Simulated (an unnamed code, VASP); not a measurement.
One calculation of HfS, two programs

Contents of INCAR:

```
PREC = Accurate ; ENCUT = 520
EDIFF = 1E-6 ; ISMEAR = 0
SIGMA = 0.1 ; LREAL = False
LASPH = True ; NELM = 60
ALGO = Normal ; ISIF = 2
LWAVE = False ; LCHARG = False
GGA = PS ; NBANDS = 15
```

The input KPOINTS:

```
regular mesh
0
Gamma
  6 6 6
```

POSCAR

```
HfS
1.0
    3.3851959966      0.0000000000      0.0000000000
   -1.6925979983      2.9316657298      0.0000000000
    0.0000000000      0.0000000000      3.4292359600
Hf S
1 1
Direct
    0.0000000000      0.0000000000      0.0000000000
    0.6666666700      0.3333333300      0.5000000000
```

Input for the unnamed code:

```yaml
crystal:
  lattice:
    - [3.3851959966, 0.0, 0.0]
    - [-1.6925979983, 2.9316657298, 0.0]
    - [0.0, 0.0, 3.42923596]
  atoms:
    - { symbol: Hf, position: [0.0, 0.0, 0.0] }
    - { symbol: S, position: [0.66666667, 0.33333333, 0.5] }
basis:
  ecutwfc: 420
kpoints:
  mp_grid: { grid: [6, 6, 6] }
hamiltonian:
  xc: pbesol
scf:
  occupations: { method: gaussian, width: 0.1 }
output:
  forces: true
  stress: true
  eigenvalues: true
```

The cell comes from a database or a generator and needn't be the stable form of this composition.

Alike in both runs: task single point; functional PBEsol; k mesh 6 × 6 × 6; occupations gaussian, width 0.1 eV; no spin polarisation.

```csv
,VASP,unnamed code
version,VASP 6.6.1,unnamed code
potentials or method,"VASP PAW PBE potentials, release 64 (Hf_pv, S)","scalar-relativistic, plane waves, PAW"
plane-wave cutoff (eV),520,420
valence electrons in the cell,16,32
```

|  | VASP | unnamed code | unnamed code less VASP |
| --- | --- | --- | --- |
| gap on the k mesh at the Fermi level (eV) | none | none | - |
| pressure (GPa) | -4.1 | -3.6 | +0.50 |

A gap of «none» marks a metal or a gap that the smearing closes. The two sets of potentials don't hold the same shells in valence.

Caveats: the PAW data sets were made with another functional, which shifts forces and pressure a little (VASP). Spin-orbit coupling is left out, which matters for the levels of Hf.

Cost of the runs:

|  | unnamed code | VASP |
| --- | --- | --- |
| wall time | 1.3 s | not given |
| run on | 4 threads | 1 core |
| processor | Intel Xeon Platinum 8259CL (Skylake/Cascade Lake) | AMD EPYC 9R45 (Zen 5) |
| launch command | `dft run input.yaml --threads 4 --pin off --max-ram 5120MiB --backend cpu --events-out ev --progress --plain --runs-dir out` | `mpirun -np 1 vasp_std > vasp.out` |

Each run was timed once on a host shared with other jobs, which can slow it. A time includes anything else that the run computed. The unnamed code was a development build. These times show the scale of the cost.
